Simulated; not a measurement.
# WN2: a relaxation

The task: find the equilibrium cell of WN2.

Computed with an electronic-structure code (DFT PBEsol, scalar-relativistic, plane waves, PAW, unless a step's input says otherwise).

1 further run of the same task is left out (it didn't finish).

**1. The system as given**

It takes space group P6_3/mmc (No. 194, hexagonal). The conventional cell has a = 2.923 Å, b = 2.923 Å, c = 7.761 Å, α = 90.00°, β = 90.00°, γ = 120.00°. Around W (site symmetry -6m2) lie 6 N at 2.09 Å. N (site symmetry 3m) is surrounded by 1 N at 1.40 Å.

Coordinates:

```cif
data_structure
_symmetry_space_group_name_H-M 'P6_3/mmc'
_symmetry_Int_Tables_number 194
_cell_length_a 2.9226
_cell_length_b 2.9226
_cell_length_c 7.7614
_cell_angle_alpha 90.000
_cell_angle_beta 90.000
_cell_angle_gamma 120.000
_cell_volume 57.41
loop_
_atom_site_label
_atom_site_type_symbol
_atom_site_symmetry_multiplicity
_atom_site_Wyckoff_symbol
_atom_site_fract_x
_atom_site_fract_y
_atom_site_fract_z
_atom_site_occupancy
W1 W 2 d 0.33333 0.66667 0.75000 1
N1 N 4 e 0.00000 0.00000 0.90959 1
```

Source of the structure: the Materials Project (structure only).

(A quick probe on a coarse mesh, which set the mesh and smearing, is not shown.)

**3. The relaxation**

File input.yaml:

```yaml
crystal:
  lattice:
    - [2.9225578915, 0.0, 0.0]
    - [-1.4612789458, 2.5310093781, 0.0]
    - [0.0, 0.0, 7.76139633]
  atoms:
    - { symbol: W, position: [0.33333333, 0.66666667, 0.75] }
    - { symbol: W, position: [0.66666667, 0.33333333, 0.25] }
    - { symbol: "N", position: [0.0, 0.0, 0.9095909] }
    - { symbol: "N", position: [0.0, 0.0, 0.0904091] }
    - { symbol: "N", position: [0.0, 0.0, 0.4095909] }
    - { symbol: "N", position: [0.0, 0.0, 0.5904091] }
basis:
  ecutwfc: 420
kpoints:
  mp_grid: { grid: [12, 12, 4] }
hamiltonian:
  xc: pbesol
scf:
  occupations: { method: gaussian, width: 0.02 }
output:
  forces: true
  stress: true
  eigenvalues: true
  write_density: true
  write_potential: true
  elf: true
  volumetric_format: npy
relax:
  adjacent_minimum: "off"
  f_tol: 0.005
  max_steps: 80
  cell: { stress_tol: 0.05 }
```

The run is started by

```sh
dft run input.yaml --threads 1 --pin off --max-ram 2560MiB --backend cpu --events-out ev --progress --plain --runs-dir out
```

**Question.** What will these runs give? Wanted: relaxed cell; volume; formation energy; gap on the mesh.

**Answer**, as computed:

| quantity | value |
| --- | --- |
| relaxed cell | a = 2.902 Å, b = 2.902 Å, c = 7.740 Å, α = 90.00°, β = 90.00°, γ = 120.00° |
| space group (0.01 Å) | P6_3/mmc (No. 194) |
| volume | 9.40 Å³/atom |
| formation energy (elements from runs with the same settings, not shown) | -0.48 eV/atom |
| gap on the mesh | 1.32 eV |

**Reading.** The cell shrank by 1.7 % in volume on relaxing. Spin-orbit coupling is left out, which matters for the bands of W.

These are semilocal Kohn-Sham gaps, which aren't the measured quantity. Such gaps usually fall short of the measured ones.

Wall time of the runs with 6 atoms in the input: PBEsol single point, 1.7 s; PBEsol cell relaxation, 40 s. They ran on one thread of Intel Xeon Platinum 8375C (Ice Lake). This isn't a like-for-like benchmark. The hosts were shared, and the program was a development build.
